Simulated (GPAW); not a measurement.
The system is GaN.

```xyz
4
Lattice="3.1800 0.0000 0.0000 -1.5900 2.7540 0.0000 0.0000 0.0000 5.1660" Properties=species:S:1:pos:R:3 pbc="T T T"
Ga    1.5900    0.9180    2.5830
Ga    0.0000    1.8360    0.0000
N     1.5900    0.9180    4.5203
N     0.0000    1.8360    1.9373
```

* Program: GPAW 26.7.0
* Task: relaxation of cell and atoms
* Functional: revPBE
* Dispersion: D3(BJ)
* Potentials or basis: the program's PAW data sets (release 1.2.1) made for this functional
* Cutoff: 800 eV
* Basis: pw
* k mesh: 7 × 7 × 4
* Occupations: fermi-dirac, width 0.05 eV
* Spin: no spin polarisation

At the start: pressure 10.9 GPa; volume 11.31 Å³/atom.

Problem. Where does the relaxation end?

Solution. Over 6 steps the energy falls by 21.5 meV/atom and the volume is 11.89 Å³/atom (+5.2 %); space group P6_3mc (No. 186, to 0.05 Å).

The path:
| step | energy change (eV) | largest force (eV/Å) | pressure (GPa) | volume (Å³) |
| --- | --- | --- | --- | --- |
| 1 | 0.0000 | 0.1804 | 10.89 | 45.24 |
| 2 | -0.0263 | 0.0819 | 8.92 | 45.62 |
| 3 | -0.0826 | 0.1237 | 1.25 | 47.26 |
| 4 | -0.0850 | 0.0865 | 0.28 | 47.49 |
| 5 | -0.0858 | 0.0284 | -0.09 | 47.59 |
| 6 | -0.0858 | 0.0038 | -0.05 | 47.57 |

Final structure:
```cif
data_structure
_symmetry_space_group_name_H-M 'P 1'
_symmetry_Int_Tables_number 1
_cell_length_a 3.2324
_cell_length_b 3.2324
_cell_length_c 5.2577
_cell_angle_alpha 90.000
_cell_angle_beta 90.000
_cell_angle_gamma 120.000
_cell_volume 47.57
loop_
_atom_site_label
_atom_site_type_symbol
_atom_site_fract_x
_atom_site_fract_y
_atom_site_fract_z
_atom_site_occupancy
Ga1 Ga 0.66667 0.33333 0.49902 1
Ga2 Ga 0.33333 0.66667 0.99902 1
N1 N 0.66667 0.33333 0.87597 1
N2 N 0.33333 0.66667 0.37596 1
```

Caveat: the data sets keep Ga 3d, Li 1s and Be 1s frozen, and some such compounds lay over 1.5 % in volume off other programs; the real-space grid changes only in steps as the cell moves.

Run time: the revPBE+D3(BJ) cell relaxation behind this (4 atoms in its input) took 2 min on one thread of Arm Neoverse V1. The host was shared with other jobs, which can slow a run.
